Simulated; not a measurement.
Input, command and steps of a relaxation.

```yaml
crystal:
  lattice:
    - [3.844066936, -6.658119241, -6.3046430652]
    - [-7.6881338722, 1.0e-10, -6.3046430652]
    - [3.8440669361, 6.658119241, -6.3046430652]
  atoms:
    - { symbol: Zn, position: [0.6665777754, 0.8332444421, 0.4999111087] }
    - { symbol: Zn, position: [0.3332444421, 0.4999111087, 0.1665777754] }
    - { symbol: Zn, position: [0.9999111087, 0.6665777754, 0.3332444421] }
    - { symbol: Zn, position: [0.4999111087, 0.1665777754, 0.3332444421] }
    - { symbol: Zn, position: [0.4999111087, 0.6665777754, 0.8332444421] }
    - { symbol: Zn, position: [0.1665777754, 0.3332444421, 0.4999111087] }
    - { symbol: Zn, position: [0.8332444421, 0.9999111087, 0.1665777754] }
    - { symbol: Zn, position: [0.1665777754, 0.8332444421, 0.9999111087] }
    - { symbol: Zn, position: [0.8332444421, 0.4999111087, 0.6665777754] }
    - { symbol: Zn, position: [0.6665777754, 0.3332444421, 0.9999111087] }
    - { symbol: Zn, position: [0.3332444421, 0.9999111087, 0.6665777754] }
    - { symbol: Zn, position: [0.9999111087, 0.1665777754, 0.8332444421] }
    - { symbol: Zn, position: [0.6665777754, 0.4999111087, 0.3332444421] }
    - { symbol: Zn, position: [0.3332444421, 0.1665777754, 0.9999111087] }
    - { symbol: Zn, position: [0.9999111087, 0.3332444421, 0.1665777754] }
    - { symbol: Zn, position: [0.4999111087, 0.8332444421, 0.1665777754] }
    - { symbol: Zn, position: [0.4999111087, 0.3332444421, 0.6665777754] }
    - { symbol: Zn, position: [0.1665777754, 0.9999111087, 0.3332444421] }
    - { symbol: Zn, position: [0.8332444421, 0.6665777754, 0.9999111087], spin: 0.143 }
    - { symbol: Zn, position: [0.1665777754, 0.4999111087, 0.8332444421] }
    - { symbol: Zn, position: [0.8332444421, 0.1665777754, 0.4999111087] }
    - { symbol: Zn, position: [0.6665777754, 0.9999111087, 0.8332444421], spin: 0.143 }
    - { symbol: Zn, position: [0.3332444421, 0.6665777754, 0.4999111087] }
    - { symbol: Zn, position: [0.9999111087, 0.8332444421, 0.6665777754], spin: 0.143 }
    - { symbol: S, position: [0.5417555579, 0.7084222246, 0.3750888913] }
    - { symbol: S, position: [0.2084222246, 0.3750888913, 0.0417555579] }
    - { symbol: S, position: [0.8750888913, 0.5417555579, 0.2084222246] }
    - { symbol: S, position: [0.3750888913, 0.0417555579, 0.2084222246] }
    - { symbol: S, position: [0.3750888913, 0.5417555579, 0.7084222246] }
    - { symbol: S, position: [0.0417555579, 0.2084222246, 0.3750888913] }
    - { symbol: S, position: [0.7084222246, 0.8750888913, 0.0417555579], spin: 0.143 }
    - { symbol: S, position: [0.0417555579, 0.7084222246, 0.8750888913], spin: 0.143 }
    - { symbol: S, position: [0.7084222246, 0.3750888913, 0.5417555579] }
    - { symbol: S, position: [0.5417555579, 0.2084222246, 0.8750888913] }
    - { symbol: S, position: [0.2084222246, 0.8750888913, 0.5417555579] }
    - { symbol: S, position: [0.8750888913, 0.0417555579, 0.7084222246], spin: 0.143 }
    - { symbol: S, position: [0.5417555579, 0.3750888913, 0.2084222246] }
    - { symbol: S, position: [0.2084222246, 0.0417555579, 0.8750888913] }
    - { symbol: S, position: [0.8750888913, 0.2084222246, 0.0417555579] }
    - { symbol: S, position: [0.3750888913, 0.7084222246, 0.0417555579] }
    - { symbol: S, position: [0.3750888913, 0.2084222246, 0.5417555579] }
    - { symbol: S, position: [0.0417555579, 0.8750888913, 0.2084222246] }
    - { symbol: S, position: [0.7084222246, 0.5417555579, 0.8750888913] }
    - { symbol: S, position: [0.0417555579, 0.3750888913, 0.7084222246] }
    - { symbol: S, position: [0.7084222246, 0.0417555579, 0.3750888913] }
    - { symbol: S, position: [0.5417555579, 0.8750888913, 0.7084222246] }
    - { symbol: S, position: [0.2084222246, 0.5417555579, 0.3750888913] }
    - { symbol: S, position: [0.8750888913, 0.7084222246, 0.5417555579] }
    - { symbol: H, position: [0.8571428571, 0.8571428571, 0.8571428571], spin: 0.143 }
  host:
    lattice:
      - [3.8440669361, 0.0, 0.0]
      - [-1.922033468, 3.3290596205, 0.0]
      - [0.0, 0.0, 6.3046430652]
    atoms:
      - { symbol: Zn, position: [0.3333333333, 0.6666666667, 0.0002666738] }
      - { symbol: Zn, position: [0.6666666667, 0.3333333333, 0.5002666738] }
      - { symbol: S, position: [0.3333333333, 0.6666666667, 0.3747333262] }
      - { symbol: S, position: [0.6666666667, 0.3333333333, 0.8747333262] }
basis:
  ecutwfc: 420
  xc_grid: 2
kpoints:
  mp_grid: { grid: [2, 2, 2], shift: [0.5, 0.5, 0.5] }
hamiltonian:
  xc: pbe
scf:
  occupations: { method: gaussian, width: 0.01 }
output:
  forces: true
  stress: false
  eigenvalues: true
  populations: true
  charged_corrections:
    defect_position: [0.85714286, 0.85714286, 0.85714286]
    epsilon: [[9.0008, 0.0, 0.0], [0.0, 9.0008, 0.0], [0.0, 0.0, 9.6063]]
  write_density: true
  write_potential: true
  elf: true
  volumetric_format: npy
magnetization:
  spin_polarized: true
relax:
  adjacent_minimum: "off"
  f_tol: 0.025
  max_steps: 45
```

```bash
dft run input.yaml --threads 4 --pin off --max-ram 10240MiB --backend cpu --events-out ev --progress --plain --runs-dir out
```

The calculation used DFT PBE, scalar-relativistic, plane waves, PAW.

The cell holds a point defect: H interstitial, neutral.

Of 8 frames 4 are shown, positions in Å and forces in eV/Å; the SCF threshold varies from step to step.

```xyz
49
Lattice="3.8441 -6.6581 -6.3046 -7.6881 0.0000 -6.3046 3.8441 6.6581 -6.3046" Properties=species:S:1:pos:R:3:forces:R:3 pbc="T T T" step=1 free_energy_over_end_meV_per_atom=6.44
Zn   -1.9220   -1.1097  -12.6076   -0.0010   -0.0006    0.0055
Zn   -1.9220   -1.1097   -6.3030   -0.0002   -0.0003    0.0048
Zn    0.0000   -4.4387  -12.6076    0.0062    0.0020   -0.0050
Zn    1.9220   -1.1097   -6.3030    0.0004   -0.0001    0.0048
Zn    0.0000    2.2194  -12.6076   -0.0001    0.0012    0.0055
Zn    0.0000    2.2194   -6.3030   -0.0001    0.0003    0.0048
Zn   -3.8441   -4.4387  -12.6076    0.0002    0.0109   -0.0305
Zn   -1.9220    5.5484  -12.6076    0.0093   -0.0056   -0.0305
Zn    1.9220   -1.1097  -12.6076    0.0011   -0.0005    0.0055
Zn    3.8441    2.2194  -12.6076   -0.0049    0.0044   -0.0050
Zn   -3.8441    2.2194  -12.6076   -0.0013   -0.0064   -0.0050
Zn    5.7661   -1.1097  -12.6076   -0.0095   -0.0053   -0.0305
Zn    0.0000   -2.2194   -9.4553    0.0004    0.0160   -0.0020
Zn    3.8441    4.4387   -9.4553   -0.0006    0.0162   -0.0097
Zn    1.9220   -5.5484   -9.4553    0.0143   -0.0076   -0.0097
Zn   -3.8441   -2.2194   -9.4553    0.0003    0.0506   -0.0334
Zn    1.9220    1.1097   -9.4553   -0.0141   -0.0077   -0.0020
Zn   -5.7661    1.1097   -9.4553   -0.0137   -0.0086   -0.0097
Zn    1.9220    1.1097  -15.7599    0.0076    0.0045    0.0800
Zn    0.0000    4.4387   -9.4553    0.0437   -0.0255   -0.0334
Zn    3.8441   -2.2194   -9.4553   -0.0439   -0.0251   -0.0334
Zn   -1.9220    1.1097  -15.7599   -0.0078    0.0044    0.0800
Zn   -1.9220    1.1097   -9.4553    0.0137   -0.0083   -0.0020
Zn    0.0000   -2.2194  -15.7599    0.0001   -0.0089    0.0800
S    -1.9220   -1.1097  -10.2467    0.0158    0.0227   -0.0006
S    -1.9220   -1.1097   -3.9421    0.0278    0.0025    0.0039
S     0.0000   -4.4387  -10.2467   -0.0086   -0.0056   -0.0053
S     1.9220   -1.1097   -3.9421   -0.0160    0.0228    0.0039
S     0.0000    2.2194  -10.2467    0.0117   -0.0250   -0.0006
S     0.0000    2.2194   -3.9421   -0.0118   -0.0253    0.0039
S    -3.8441   -4.4387  -10.2467    0.0000    0.5163   -0.0752
S    -1.9220    5.5484  -10.2467    0.4471   -0.2581   -0.0752
S     1.9220   -1.1097  -10.2467   -0.0275    0.0023   -0.0006
S     3.8441    2.2194  -10.2467    0.0091   -0.0046   -0.0053
S    -3.8441    2.2194  -10.2467   -0.0006    0.0102   -0.0053
S     5.7661   -1.1097  -10.2467   -0.4471   -0.2581   -0.0752
S     0.0000   -2.2194   -7.0944    0.0010   -0.0034    0.0007
S     3.8441    4.4387   -7.0944   -0.0006    0.0019    0.0129
S     1.9220   -5.5484   -7.0944    0.0019   -0.0004    0.0129
S    -3.8441   -2.2194   -7.0944   -0.0055    0.0022    0.0031
S     1.9220    1.1097   -7.0944    0.0025    0.0025    0.0007
S    -5.7661    1.1097   -7.0944   -0.0013   -0.0014    0.0129
S     1.9220    1.1097  -13.3990    0.0019    0.0005   -0.0160
S     0.0000    4.4387   -7.0944    0.0047    0.0037    0.0031
S     3.8441   -2.2194   -7.0944    0.0009   -0.0059    0.0031
S    -1.9220    1.1097  -13.3990   -0.0014    0.0014   -0.0160
S    -1.9220    1.1097   -7.0944   -0.0034    0.0009    0.0007
S     0.0000   -2.2194  -13.3990   -0.0005   -0.0019   -0.0160
H     0.0000    0.0000  -16.2119    0.0000    0.0000    0.2004
49
Lattice="3.8441 -6.6581 -6.3046 -7.6881 0.0000 -6.3046 3.8441 6.6581 -6.3046" Properties=species:S:1:pos:R:3:forces:R:3 pbc="T T T" step=3 free_energy_over_end_meV_per_atom=2.52
Zn   -1.9229   -1.1057  -12.6206    0.0192    0.0109   -0.0255
Zn   -1.9158   -1.1073   -6.3079   -0.0039   -0.0009   -0.0063
Zn   -0.0021   -4.4352  -12.6121   -0.0012    0.0161    0.0045
Zn    1.9169   -1.1055   -6.3079    0.0028   -0.0029   -0.0063
Zn    0.0039    2.2181  -12.6206   -0.0001   -0.0221   -0.0255
Zn   -0.0011    2.2128   -6.3079    0.0012    0.0039   -0.0063
Zn   -3.8469   -4.4284  -12.6217   -0.0010   -0.0004    0.0149
Zn   -1.9116    5.5457  -12.6217    0.0002    0.0011    0.0149
Zn    1.9190   -1.1125  -12.6206   -0.0190    0.0111   -0.0255
Zn    3.8420    2.2158  -12.6121   -0.0133   -0.0091    0.0045
Zn   -3.8400    2.2194  -12.6121    0.0145   -0.0070    0.0045
Zn    5.7585   -1.1173  -12.6217    0.0008   -0.0007    0.0149
Zn   -0.0123   -2.2255   -9.4603   -0.0117   -0.0166    0.0006
Zn    3.8567    4.4318   -9.4576    0.0124   -0.0172    0.0059
Zn    1.9097   -5.5559   -9.4576   -0.0211   -0.0021    0.0059
Zn   -3.8419   -2.1541   -9.4580    0.0072    0.0364    0.0137
Zn    1.9334    1.1021   -9.4603    0.0202   -0.0018    0.0006
Zn   -5.7664    1.1241   -9.4576    0.0087    0.0193    0.0059
Zn    1.8962    1.0943  -15.7756   -0.1164   -0.0679    0.0147
Zn    0.0555    4.4042   -9.4580    0.0279   -0.0244    0.0137
Zn    3.7864   -2.2502   -9.4580   -0.0351   -0.0120    0.0137
Zn   -1.8958    1.0950  -15.7756    0.1170   -0.0669    0.0147
Zn   -1.9212    1.1234   -9.4603   -0.0085    0.0184    0.0006
Zn   -0.0004   -2.1893  -15.7756   -0.0006    0.1348    0.0147
S    -1.9113   -1.0871  -10.2606   -0.0365   -0.0132    0.0086
S    -1.8978   -1.1123   -3.9493   -0.0250   -0.0211    0.0096
S    -0.0165   -4.4482  -10.2498    0.0310    0.0173   -0.0096
S     1.9122   -1.0874   -3.9493    0.0308   -0.0111    0.0096
S     0.0142    2.1988  -10.2606    0.0068    0.0382    0.0086
S    -0.0144    2.1997   -3.9493   -0.0057    0.0322    0.0096
S    -3.8438   -4.3497  -10.2625   -0.0010   -0.0712   -0.1128
S    -1.8450    5.5037  -10.2625   -0.0611    0.0364   -0.1128
S     1.8971   -1.1116  -10.2606    0.0297   -0.0250    0.0086
S     3.8605    2.2098  -10.2498   -0.0305    0.0182   -0.0096
S    -3.8440    2.2384  -10.2498   -0.0005   -0.0355   -0.0096
S     5.6889   -1.1540  -10.2625    0.0621    0.0347   -0.1128
S     0.0002   -2.2230   -7.0997    0.0029    0.0073   -0.0059
S     3.8472    4.4392   -7.0965    0.0008    0.0151   -0.0009
S     1.9209   -5.5513   -7.0965    0.0127   -0.0083   -0.0009
S    -3.8347   -2.2165   -7.1008    0.0071    0.0059   -0.0289
S     1.9251    1.1117   -7.0997   -0.0078   -0.0012   -0.0059
S    -5.7680    1.1122   -7.0965   -0.0135   -0.0068   -0.0009
S     1.9229    1.1063  -13.4136    0.0275    0.0113    0.0307
S    -0.0022    4.4292   -7.1008    0.0015   -0.0091   -0.0289
S     3.8368   -2.2127   -7.1008   -0.0086    0.0032   -0.0289
S    -1.9195    1.1121  -13.4136   -0.0235    0.0181    0.0307
S    -1.9253    1.1113   -7.0997    0.0049   -0.0061   -0.0059
S    -0.0034   -2.2184  -13.4136   -0.0039   -0.0294    0.0307
H     0.0000    0.0000  -15.8204    0.0000    0.0000    0.2601
49
Lattice="3.8441 -6.6581 -6.3046 -7.6881 0.0000 -6.3046 3.8441 6.6581 -6.3046" Properties=species:S:1:pos:R:3:forces:R:3 pbc="T T T" step=6 free_energy_over_end_meV_per_atom=0.07
Zn   -1.9205   -1.1045  -12.6222    0.0044    0.0017   -0.0038
Zn   -1.9181   -1.1115   -6.3235   -0.0010   -0.0012    0.0001
Zn   -0.0051   -4.4478  -12.6105   -0.0017   -0.0033    0.0025
Zn    1.9216   -1.1054   -6.3235    0.0015   -0.0003    0.0001
Zn    0.0037    2.2155  -12.6222   -0.0007   -0.0046   -0.0038
Zn   -0.0036    2.2168   -6.3235   -0.0005    0.0015    0.0001
Zn   -3.8442   -4.4325  -12.6567    0.0013   -0.0011    0.0000
Zn   -1.9165    5.5454  -12.6567   -0.0016   -0.0006    0.0000
Zn    1.9168   -1.1110  -12.6222   -0.0037    0.0029   -0.0038
Zn    3.8545    2.2195  -12.6105    0.0037    0.0002    0.0025
Zn   -3.8494    2.2283  -12.6105   -0.0020    0.0031    0.0025
Zn    5.7607   -1.1129  -12.6567    0.0003    0.0017    0.0000
Zn   -0.0121   -2.2324   -9.4708   -0.0007   -0.0039   -0.0014
Zn    3.8572    4.4269   -9.4809    0.0010   -0.0034   -0.0034
Zn    1.9052   -5.5539   -9.4809   -0.0034    0.0008   -0.0034
Zn   -3.8416   -2.1861   -9.4775   -0.0003   -0.0032    0.0004
Zn    1.9394    1.1057   -9.4708    0.0038    0.0014   -0.0014
Zn   -5.7624    1.1270   -9.4809    0.0024    0.0026   -0.0034
Zn    1.8683    1.0775  -15.7679   -0.0259   -0.0152    0.0030
Zn    0.0275    4.4200   -9.4775   -0.0026    0.0018    0.0004
Zn    3.8140   -2.2338   -9.4775    0.0029    0.0014    0.0004
Zn   -1.8673    1.0793  -15.7679    0.0261   -0.0148    0.0030
Zn   -1.9273    1.1267   -9.4708   -0.0031    0.0026   -0.0014
Zn   -0.0010   -2.1568  -15.7679   -0.0002    0.0300    0.0030
S    -1.9182   -1.0932  -10.2631   -0.0026   -0.0029    0.0010
S    -1.9083   -1.1169   -3.9638   -0.0047   -0.0013   -0.0007
S    -0.0304   -4.4561  -10.2522    0.0075    0.0072   -0.0035
S     1.9214   -1.0942   -3.9638    0.0035   -0.0035   -0.0007
S     0.0124    2.2078  -10.2631   -0.0012    0.0037    0.0010
S    -0.0131    2.2111   -3.9638    0.0013    0.0047   -0.0007
S    -3.8434   -4.3889  -10.3013    0.0000   -0.0220    0.0018
S    -1.8792    5.5229  -10.3013   -0.0191    0.0110    0.0018
S     1.9058   -1.1146  -10.2631    0.0038   -0.0008    0.0010
S     3.8743    2.2017  -10.2522   -0.0100    0.0029   -0.0035
S    -3.8439    2.2544  -10.2522    0.0025   -0.0101   -0.0035
S     5.7226   -1.1340  -10.3013    0.0191    0.0110    0.0018
S     0.0032   -2.2229   -7.1091   -0.0002   -0.0005   -0.0030
S     3.8444    4.4382   -7.1220   -0.0001    0.0021   -0.0014
S     1.9214   -5.5484   -7.1220    0.0019   -0.0009   -0.0014
S    -3.8353   -2.2246   -7.1207   -0.0013   -0.0019   -0.0066
S     1.9235    1.1142   -7.1091    0.0006    0.0000   -0.0030
S    -5.7658    1.1102   -7.1220   -0.0017   -0.0012   -0.0014
S     1.9322    1.1114  -13.4027    0.0000    0.0006    0.0002
S    -0.0089    4.4338   -7.1207   -0.0009    0.0021   -0.0066
S     3.8443   -2.2092   -7.1207    0.0023   -0.0002   -0.0066
S    -1.9286    1.1176  -13.4027   -0.0005   -0.0003    0.0002
S    -1.9267    1.1087   -7.1091   -0.0003    0.0005   -0.0030
S    -0.0036   -2.2290  -13.4027    0.0005   -0.0003    0.0002
H     0.0000    0.0000  -15.2257    0.0000    0.0000    0.0457
49
Lattice="3.8441 -6.6581 -6.3046 -7.6881 0.0000 -6.3046 3.8441 6.6581 -6.3046" Properties=species:S:1:pos:R:3:forces:R:3 pbc="T T T" step=8 free_energy_over_end_meV_per_atom=0.00
Zn   -1.9198   -1.1052  -12.6231   -0.0023   -0.0015    0.0047
Zn   -1.9193   -1.1131   -6.3283    0.0007    0.0004    0.0009
Zn   -0.0060   -4.4529  -12.6119    0.0002   -0.0008    0.0015
Zn    1.9236   -1.1056   -6.3283   -0.0007    0.0004    0.0009
Zn    0.0027    2.2152  -12.6231   -0.0002    0.0028    0.0047
Zn   -0.0043    2.2187   -6.3283    0.0000   -0.0008    0.0009
Zn   -3.8425   -4.4341  -12.6589    0.0001   -0.0001   -0.0008
Zn   -1.9188    5.5447  -12.6589   -0.0001   -0.0001   -0.0008
Zn    1.9170   -1.1100  -12.6231    0.0025   -0.0012    0.0047
Zn    3.8593    2.2212  -12.6119    0.0006    0.0006    0.0015
Zn   -3.8533    2.2317  -12.6119   -0.0008    0.0002    0.0015
Zn    5.7613   -1.1106  -12.6589    0.0000    0.0002   -0.0008
Zn   -0.0102   -2.2331   -9.4749    0.0002   -0.0011   -0.0005
Zn    3.8555    4.4269   -9.4871   -0.0003   -0.0006   -0.0012
Zn    1.9061   -5.5524   -9.4871   -0.0004    0.0005   -0.0012
Zn   -3.8424   -2.1951   -9.4817   -0.0004    0.0005   -0.0018
Zn    1.9390    1.1077   -9.4749    0.0009    0.0007   -0.0005
Zn   -5.7616    1.1255   -9.4871    0.0006    0.0001   -0.0012
Zn    1.8650    1.0755  -15.7654    0.0033    0.0019   -0.0014
Zn    0.0202    4.4252   -9.4817    0.0006    0.0001   -0.0018
Zn    3.8222   -2.2301   -9.4817   -0.0002   -0.0006   -0.0018
Zn   -1.8639    1.0774  -15.7654   -0.0033    0.0019   -0.0014
Zn   -1.9288    1.1254   -9.4749   -0.0011    0.0004   -0.0005
Zn   -0.0011   -2.1529  -15.7654    0.0000   -0.0038   -0.0014
S    -1.9194   -1.0963  -10.2642   -0.0008   -0.0005   -0.0009
S    -1.9115   -1.1166   -3.9684   -0.0010   -0.0004   -0.0002
S    -0.0313   -4.4567  -10.2544   -0.0001    0.0006    0.0003
S     1.9227   -1.0971   -3.9684    0.0009   -0.0006   -0.0002
S     0.0103    2.2104  -10.2642    0.0000    0.0009   -0.0009
S    -0.0112    2.2137   -3.9684    0.0001    0.0011   -0.0002
S    -3.8432   -4.3999  -10.3024   -0.0001    0.0045   -0.0025
S    -1.8888    5.5283  -10.3024    0.0040   -0.0021   -0.0025
S     1.9091   -1.1141  -10.2642    0.0008   -0.0005   -0.0009
S     3.8753    2.2013  -10.2544   -0.0004   -0.0004    0.0003
S    -3.8440    2.2555  -10.2544    0.0006   -0.0002    0.0003
S     5.7320   -1.1283  -10.3024   -0.0039   -0.0024   -0.0025
S     0.0039   -2.2226   -7.1131   -0.0005   -0.0002    0.0003
S     3.8429    4.4392   -7.1271    0.0006   -0.0001   -0.0002
S     1.9230   -5.5476   -7.1271   -0.0004   -0.0005   -0.0002
S    -3.8376   -2.2262   -7.1245   -0.0008    0.0000    0.0012
S     1.9229    1.1147   -7.1131    0.0004   -0.0003    0.0003
S    -5.7659    1.1084   -7.1271   -0.0002    0.0006   -0.0002
S     1.9333    1.1130  -13.4012    0.0017    0.0008    0.0002
S    -0.0092    4.4366   -7.1245    0.0004    0.0007    0.0012
S     3.8468   -2.2104   -7.1245    0.0004   -0.0007    0.0012
S    -1.9306    1.1178  -13.4012   -0.0015    0.0011    0.0002
S    -1.9268    1.1079   -7.1131    0.0001    0.0005    0.0003
S    -0.0027   -2.2308  -13.4012   -0.0002   -0.0019    0.0002
H     0.0000    0.0000  -15.1005    0.0000    0.0000    0.0011
```

The run took 4 min on 4 threads of Intel(R) Xeon(R) 6975P-C (Granite Rapids), on a shared host, peak memory 4.7 GiB.